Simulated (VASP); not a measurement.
# CsH (Fm-3m) in VASP: a series of runs

The runs below take CsH through single point, relaxation of cell and atoms, with PBE.

All numbers are computed with VASP 6.6.1; they aren't measurements. Logs are shortened: lines on timing, memory, paths and dates and some standing lists are left out, and cuts for length are marked.

### Step 1. The structure

The structure is cubic, space group Fm-3m (No. 225). Conventional cell: a = 6.433 Å, b = 6.433 Å, c = 6.433 Å, α = 90.00°, β = 90.00°, γ = 90.00°. Cs (site symmetry m-3m) is surrounded by 6 H at 3.22 Å. H (site symmetry m-3m) has 6 Cs at 3.22 Å as nearest neighbours.

The cell comes from a database or a generator and needn't be the stable form of this composition.

### Step 2. Single point, PBE

The input, INCAR:

```
ALGO = Normal
EDIFF = 1E-7
ENCUT = 520
GGA = PE
ISIF = 2
ISMEAR = 0
LASPH = T
LCHARG = F
LREAL = F
LWAVE = F
NBANDS = 12
NELM = 60
PREC = Accurate
SIGMA = 0.02
```

The input, KPOINTS:

```
k-points
0
Gamma
  8 8 8
```

The input, POSCAR:

```
CsH
1.0
    0.0000000000      3.2166720559      3.2166720559
    3.2166720559      0.0000000000      3.2166720559
    3.2166720559      3.2166720559      0.0000000000
Cs H
1 1
Direct
    0.0000000000      0.0000000000      0.0000000000
    0.5000000000      0.5000000000      0.5000000000
```

Potentials or basis: VASP PAW PBE potentials, release 64 (Cs_sv, H).

On the command line:

```
$ cat potpaw_PBE.64/Cs_sv/POTCAR potpaw_PBE.64/H/POTCAR > POTCAR
$ mpirun -np 1 vasp_std > vasp.out
```

OUTCAR:

```text
EDIFF = 1E-7
   ENCUT = 520
   GGA = PE
   ISIF = 2
   ISMEAR = 0
   LASPH = T
   LREAL = F
   NELM = 60
   PREC = Accurate

 ion  position               nearest neighbor table
   1  0.000  0.000  0.000-
   2  0.500  0.500  0.500-

  LATTYP: Found a face centered cubic cell.
 ALAT       =     6.4333441118

  Lattice vectors:

 A1 = (   0.0000000000,   3.2166720559,   3.2166720559)
 A2 = (   3.2166720559,   0.0000000000,   3.2166720559)
 A3 = (   3.2166720559,   3.2166720559,   0.0000000000)

Analysis of symmetry for initial positions (statically):
=====================================================================
 Subroutine PRICEL returns:
 Original cell was already a primitive cell.

 Routine SETGRP: Setting up the symmetry group for a
 face centered cubic supercell.

 Subroutine GETGRP returns: Found 48 space group operations
 (whereof 48 operations were pure point group operations)
 out of a pool of 48 trial point group operations.

The static configuration has the point symmetry O_h .

Analysis of symmetry for dynamics (positions and initial velocities):
=====================================================================
 Subroutine PRICEL returns:
 Original cell was already a primitive cell.

 Routine SETGRP: Setting up the symmetry group for a
 face centered cubic supercell.

 Subroutine GETGRP returns: Found 48 space group operations
 (whereof 48 operations were pure point group operations)
 out of a pool of 48 trial point group operations.

The dynamic configuration has the point symmetry O_h .

 Subroutine INISYM returns: Found 48 space group operations
 (whereof 48 operations are pure point group operations),
 and found     1 'primitive' translations

----------------------------------------------------------------------------------------

                                     Primitive cell

  volume of cell :      66.5657

  direct lattice vectors                    reciprocal lattice vectors
     0.000000000  3.216672056  3.216672056    -0.155440154  0.155440154  0.155440154
     3.216672056  0.000000000  3.216672056     0.155440154 -0.155440154  0.155440154
     3.216672056  3.216672056  0.000000000     0.155440154  0.155440154 -0.155440154

  length of vectors
     4.549061247  4.549061247  4.549061247     0.269230244  0.269230244  0.269230244

  position of ions in fractional coordinates (direct lattice)
     0.000000000  0.000000000  0.000000000
     0.500000000  0.500000000  0.500000000

  ion indices of the primitive-cell ions
   primitive index   ion index
                 1           1
                 2           2

[... 83 lines left out ...]
   NUPDOWN=      -1.0000    fix difference up-down
   EMIN   =  10.00;   EMAX   =-10.00  energy-range for DOS
   EFERMI =   0.00;   METHOD = LEGACY
   ISMEAR =     0;   SIGMA  =   0.02  broadening in eV -4-tet -1-fermi 0-gaus
   EFERMI_NEDOS =   21; number of points for ismear=-14 and -15
   IALGO  =     38    algorithm
   IMIX   =      4    mixing-type and parameters
     AMIX     =   0.40;   BMIX     =  1.00
     AMIX_MAG =   1.60;   BMIX_MAG =  1.00
  volume/ion in A,a.u.               =      33.28       224.60
  Fermi-wavevector in a.u.,A,eV,Ry     =   0.870278  1.644587 10.304834  0.757384
  Thomas-Fermi vector in A             =   1.989220
   LORBIT       =      0    0 simple, 1 ext, 2 COOP (PROOUT), +10 PAW based schemes
   GGA     = PE    functional components
   LHFCALC =     F    Hartree Fock is set to
   AEXX    =    0.0000 exact exchange contribution
   IVDW    =     0    specifies the selected vdW correction
   LEPSILON=     F    determine dielectric tensor
   LRPA    =     F    only Hartree local field effects (RPA)
 non-spin polarized calculation
 Gauss-broadening in eV      SIGMA  =   0.02
  energy-cutoff  :      520.00
  volume of cell :       66.57
 maximum number of plane-waves:      1812
 NGX is ok and might be reduce to    36
   NGX = 17   NGY = 17   NGZ = 17

 number of electron      10.0000000 magnetization

 Free energy of the ion-electron system (eV)
  ---------------------------------------------------
  ext. energy  EPLUGINS =         0.00000000
  ---------------------------------------------------
  free energy    TOTEN  =        -4.55161352 eV

  energy without entropy =       -4.55161352  energy(sigma->0) =       -4.55161352

 E-fermi :   0.1342     XC(G=0):  -7.1101

 val. band max:       -0.0147437521   @ k =   0.5000   0.0000   0.0000
 cond. band min:       2.3279408070   @ k =   0.5000   0.0000   0.0000
 fundamental gap:      2.3426845591
 Fermi energy:         0.1341756747

 k-point     1 :       0.0000    0.0000    0.0000
  band No.  band energies     occupation
      1     -21.4420      2.00000
      2      -7.9311      2.00000
      3      -7.9311      2.00000
      4      -7.9311      2.00000
      5      -1.6605      2.00000
      6       5.2105      0.00000
      7       5.2105      0.00000
      8       5.2105      0.00000
      9       5.7696      0.00000
     10       6.9143      0.00000
     11       6.9143      0.00000
     12       8.9820      0.00000
[... 331 lines left out ...]
 k-point    24 :      -0.3750    0.2500    0.1250
  band No.  band energies     occupation
      1     -21.3620      2.00000
      2      -8.5799      2.00000
      3      -8.2092      2.00000
      4      -8.0799      2.00000
      5      -0.3758      2.00000
      6       3.0877      0.00000
      7       4.5219      0.00000
      8       5.3776      0.00000
      9       7.3593      0.00000
     10       7.5542      0.00000
     11       8.9441      0.00000
     12       9.2021      0.00000

 [... further k-points ...]

------------------------ aborting loop because EDIFF is reached ----------------------------------------

  FORCE on cell =-STRESS in cart. coord.  units (eV):
  Direction    XX          YY          ZZ          XY          YZ          ZX
  --------------------------------------------------------------------------------------
  -------------------------------------------------------------------------------------
  Total        0.0074144      0.0074144      0.0074144      0.0000000      0.0000000      0.0000000
  in kB        0.1784575      0.1784575      0.1784575      0.0000000      0.0000000      0.0000000
  external PRESSURE =       0.1784575 kB  Pullay stress =       0.0000000 kB

 VOLUME and BASIS-vectors are now :
 -----------------------------------------------------------------------------
  energy-cutoff  :      520.00
  volume of cell :       66.57
      direct lattice vectors                 reciprocal lattice vectors
     0.000000000  3.216672056  3.216672056    -0.155440154  0.155440154  0.155440154
     3.216672056  0.000000000  3.216672056     0.155440154 -0.155440154  0.155440154
     3.216672056  3.216672056  0.000000000     0.155440154  0.155440154 -0.155440154

 POSITION                                       TOTAL-FORCE (eV/Angst)
 -----------------------------------------------------------------------------------
      0.00000      0.00000      0.00000         0.000000      0.000000     -0.000000
      3.21667      3.21667      3.21667        -0.000000      0.000000      0.000000
 -----------------------------------------------------------------------------------
    total drift:                               -0.000000      0.000000      0.000000

  FREE ENERGIE OF THE ION-ELECTRON SYSTEM (eV)
  ---------------------------------------------------
  free  energy   TOTEN  =        -4.5516135219 eV

  energy  without entropy=       -4.5516135219  energy(sigma->0) =       -4.55161352
```

OSZICAR:

```text
N       E                     dE             d eps       ncg     rms          rms(c)
DAV:   1     0.431232475673E+02    0.43123E+02   -0.40188E+03   696   0.681E+02
DAV:   2    -0.185362268237E+01   -0.44977E+02   -0.43455E+02   904   0.112E+02
DAV:   3    -0.535882442756E+01   -0.35052E+01   -0.35008E+01   872   0.339E+01
DAV:   4    -0.538652082860E+01   -0.27696E-01   -0.27695E-01   792   0.348E+00
DAV:   5    -0.538663798708E+01   -0.11716E-03   -0.11716E-03   888   0.228E-01    0.377E+00
DAV:   6    -0.467008563066E+01    0.71655E+00   -0.56335E-01   796   0.282E+00    0.157E+00
DAV:   7    -0.452856528245E+01    0.14152E+00   -0.65104E-01   796   0.268E+00    0.683E-01
DAV:   8    -0.456201913818E+01   -0.33454E-01   -0.82855E-02   796   0.115E+00    0.476E-01
DAV:   9    -0.455117055402E+01    0.10849E-01   -0.20373E-02   792   0.594E-01    0.401E-02
DAV:  10    -0.455150614468E+01   -0.33559E-03   -0.31452E-03   760   0.211E-01    0.291E-02
DAV:  11    -0.455164712579E+01   -0.14098E-03   -0.38219E-04   776   0.878E-02    0.315E-02
DAV:  12    -0.455161164322E+01    0.35483E-04   -0.11114E-04   780   0.489E-02    0.199E-03
DAV:  13    -0.455161314531E+01   -0.15021E-05   -0.97830E-06   816   0.135E-02    0.160E-03
DAV:  14    -0.455161353770E+01   -0.39239E-06   -0.12234E-07   864   0.212E-03    0.917E-04
DAV:  15    -0.455161352185E+01    0.15845E-07   -0.13840E-08   468   0.655E-04
   1 F= -.45516135E+01 E0= -.45516135E+01  d E =-.736000E-28
```

stdout:

```text
POSCAR found type information on POSCAR CsH
 POSCAR found :  2 types and       2 ions
 scaLAPACK will be used
 LDA part: xc-table for (Slater+PW92), standard interpolation
 POSCAR, INCAR and KPOINTS ok, starting setup
 FFT: planning ... GRIDC
 FFT: planning ... GRID_SOFT
 FFT: planning ... GRID
 WAVECAR not read
 entering main loop
```

Wall time 12 s (1 thread of Intel Xeon 6975P-C (Granite Rapids), shared host); peak memory 0.2 GiB.

What came out:

* Free energy: -4.5516 eV
* Pressure: 0.0 GPa
* Band gap on the k mesh: 2.34 eV, direct

Caveat: spin-orbit coupling is left out, which moves the levels of the heavy elements.

### Step 3. Relaxation of cell and atoms, PBE

This run uses another cell than the first one, of 32.50 Å³/atom, 0.976 times its volume.

The input, INCAR:

```
PREC = Accurate
ENCUT = 600
EDIFF = 1E-6
ISMEAR = 0
SIGMA = 0.02
LREAL = False
LASPH = True
NELM = 60
ALGO = Fast
ISIF = 3
LWAVE = False
LCHARG = False
GGA = PE
IBRION = 2
NSW = 100
EDIFFG = -0.01
```

The input, KPOINTS:

```
regular mesh
0
Gamma
  8 8 8
```

The input, POSCAR:

```
CsH
1.0
    0.0000000000      3.1912543800      3.1912543800
    3.1912543800      0.0000000000      3.1912543800
    3.1912543800      3.1912543800      0.0000000000
Cs H
1 1
Direct
    0.0000000000      0.0000000000      0.0000000000
    0.5000000000      0.5000000000      0.5000000000
```

Potentials or basis: VASP PAW PBE potentials, release 64 (Cs_sv, H).

On the command line:

```
$ cat potpaw_PBE.64/Cs_sv/POTCAR potpaw_PBE.64/H/POTCAR > POTCAR
$ mpirun -np 1 vasp_std > vasp.out
```

OUTCAR:

```text
PREC = Accurate
   ENCUT = 600
   EDIFF = 1E-6
   ISMEAR = 0
   LREAL = False
   LASPH = True
   NELM = 60
   ISIF = 3
   GGA = PE
   IBRION = 2
   NSW = 100
   EDIFFG = -0.01

 ion  position               nearest neighbor table
   1  0.000  0.000  0.000-
   2  0.500  0.500  0.500-

  LATTYP: Found a face centered cubic cell.
 ALAT       =     6.3825087600

  Lattice vectors:

 A1 = (   0.0000000000,   3.1912543800,   3.1912543800)
 A2 = (   3.1912543800,   0.0000000000,   3.1912543800)
 A3 = (   3.1912543800,   3.1912543800,   0.0000000000)

Analysis of symmetry for initial positions (statically):
=====================================================================
 Subroutine PRICEL returns:
 Original cell was already a primitive cell.

[... 298 lines left out ...]
 Fermi energy:         0.0300878157

 k-point     1 :       0.0000    0.0000    0.0000
  band No.  band energies     occupation
      1     -21.4797      2.00000
      2      -7.9765      2.00000
      3      -7.9765      2.00000
      4      -7.9765      2.00000
      5      -1.6816      2.00000
      6       5.1708      0.00000
      7       5.1708      0.00000
      8       5.1708      0.00000
      9       5.6997      0.00000
[... 265 lines left out ...]
 k-point    24 :      -0.3750    0.2500    0.1250
  band No.  band energies     occupation
      1     -21.4026      2.00000
      2      -8.6091      2.00000
      3      -8.2478      2.00000
      4      -8.1218      2.00000
      5      -0.4061      2.00000
      6       3.0512      0.00000
      7       4.4788      0.00000
      8       5.3340      0.00000
      9       7.2978      0.00000

 [... further k-points ...]

------------------------ aborting loop because EDIFF is reached ----------------------------------------

  FORCE on cell =-STRESS in cart. coord.  units (eV):
  Direction    XX          YY          ZZ          XY          YZ          ZX
  --------------------------------------------------------------------------------------
  -------------------------------------------------------------------------------------
  Total       -0.0167572     -0.0167572     -0.0167572      0.0000000     -0.0000000      0.0000000
  in kB       -0.3998720     -0.3998720     -0.3998720      0.0000000     -0.0000000      0.0000000
  external PRESSURE =      -0.3998720 kB  Pullay stress =       0.0000000 kB
[... 17 lines left out ...]
  FREE ENERGIE OF THE ION-ELECTRON SYSTEM (eV)
  ---------------------------------------------------
  free  energy   TOTEN  =        -4.5516467080 eV

  energy  without entropy=       -4.5516467080  energy(sigma->0) =       -4.55164671

 reached required accuracy - stopping structural energy minimisation
```

OSZICAR:

```text
N       E                     dE             d eps       ncg     rms          rms(c)
DAV:   1     0.510651510054E+02    0.51065E+02   -0.46562E+03   522   0.103E+03
DAV:   2    -0.192237025041E+01   -0.52988E+02   -0.50850E+02   702   0.139E+02
DAV:   3    -0.536410065269E+01   -0.34417E+01   -0.34401E+01   576   0.429E+01
[... 33 lines left out ...]
RMM:   5    -0.455164402872E+01   -0.40341E-05   -0.12148E-04   528   0.862E-02    0.919E-03
RMM:   6    -0.455164581271E+01   -0.17840E-05   -0.15062E-05   482   0.291E-02    0.943E-03
RMM:   7    -0.455164830860E+01   -0.24959E-05   -0.43085E-06   485   0.194E-02    0.759E-03
RMM:   8    -0.455164676892E+01    0.15397E-05   -0.59943E-07   371   0.677E-03    0.101E-03
RMM:   9    -0.455164670799E+01    0.60931E-07   -0.18485E-07   344   0.328E-03
   4 F= -.45516467E+01 E0= -.45516467E+01  d E =-.147094E-02
```

It took 26 s on 1 thread of Intel Xeon 6975P-C (Granite Rapids), shared host; peak memory 0.22 GiB.

What came out:

```
Free energy                            : -4.5516 eV
Relaxed volume                         : 33.57 Å³/atom
Relaxed cell                           : a = 4.562 Å, b = 4.562 Å, c = 4.562 Å, α = 60.00°, β = 60.00°, γ = 60.00°
Space group after relaxing (to 0.05 Å) : Fm-3m (No. 225)
Energy gained by relaxing              : 0.7 meV/atom
Ionic steps                            : 4
Pressure after relaxing                : 0.0 GPa
Band gap on the k mesh                 : 2.35 eV, direct
```

The path:
```tsv
step	energy change (eV)	largest force (eV/Å)	pressure (GPa)	volume (Å³)
1	0.0000	0.0000	0.27	65.00
2	-0.0007	0.0000	0.18	65.52
3	-0.0012	0.0000	0.10	66.06
4	-0.0015	0.0000	-0.04	67.14
```

Final structure:
```
Cs H
1.0
     0.00000    3.22592    3.22592
     3.22592    0.00000    3.22592
     3.22592    3.22592    0.00000
Cs H
1 1
Direct
  0.00000 0.00000 0.00000
  0.50000 0.50000 0.50000
```

Caveat: spin-orbit coupling is left out, which moves the levels of the heavy elements. A k mesh can miss the band edges.

### Step 4. Single point, PBE

This run uses another cell than the first one, of 32.50 Å³/atom, 0.976 times its volume.

The input, INCAR:

```
PREC = Accurate
ENCUT = 520
EDIFF = 1E-6
ISMEAR = 0
SIGMA = 0.1
LREAL = False
LASPH = True
NELM = 100
ALGO = Normal
ISIF = 2
LWAVE = False
LCHARG = True
GGA = PE
LELF = True
LVHAR = True
NBANDS = 12
```

The input, KPOINTS:

```
Automatic mesh
0
Gamma
  6 6 6
```

POSCAR is that of step 3.

On the command line:

```
$ cat potpaw_PBE.64/Cs_sv/POTCAR potpaw_PBE.64/H/POTCAR > POTCAR
$ mpirun -np 1 vasp_std > vasp.out
```

It took 9.1 s on 1 thread of Intel Xeon 6975P-C (Granite Rapids), shared host; peak memory 0.2 GiB.

Results (log left out):

| Property | Result |
| --- | --- |
| Free energy | -4.5500 eV |
| Pressure | 0.2 GPa |
| Band gap on the k mesh | 2.32 eV, direct |

Levels at points of the mesh, in eV from the valence-band top:
```tsv
k point	band 3	band 4	band 5	band 6	band 7	band 8
(0.00, 0.00, 0.00)	-7.90	-7.90	-1.69	5.23	5.23	5.23
(0.50, 0.00, 0.00)	-7.99	-7.99	0.00	2.32	4.78	4.78
(0.50, 0.50, 0.00)	-8.16	-8.16	-1.14	3.20	5.70	7.97
```

Caveat: spin-orbit coupling is left out, which moves the levels of the heavy elements. A k mesh can miss the band edges.

### Step 5. The runs side by side

```csv
task,cell,k mesh,cutoff (eV),smearing,gap on the mesh (eV),pressure (GPa)
single point,"Fm-3m, 33.28 Å³/atom",8 × 8 × 8,520,gaussian 0.02 eV,2.34,0.0
relaxation of cell and atoms,relaxed,8 × 8 × 8,600,gaussian 0.02 eV,2.35,0.0
single point,"Fm-3m, 32.5 Å³/atom",6 × 6 × 6,520,gaussian 0.1 eV,2.32,0.2
```

Alike in all rows: level PBE; potentials or basis VASP PAW PBE potentials, release 64 (Cs_sv, H); no spin polarisation.

Caveats: spin-orbit coupling is left out, which moves the levels of the heavy elements.

Total energies depend on the potentials used, so only differences within one code and one set of settings carry meaning.
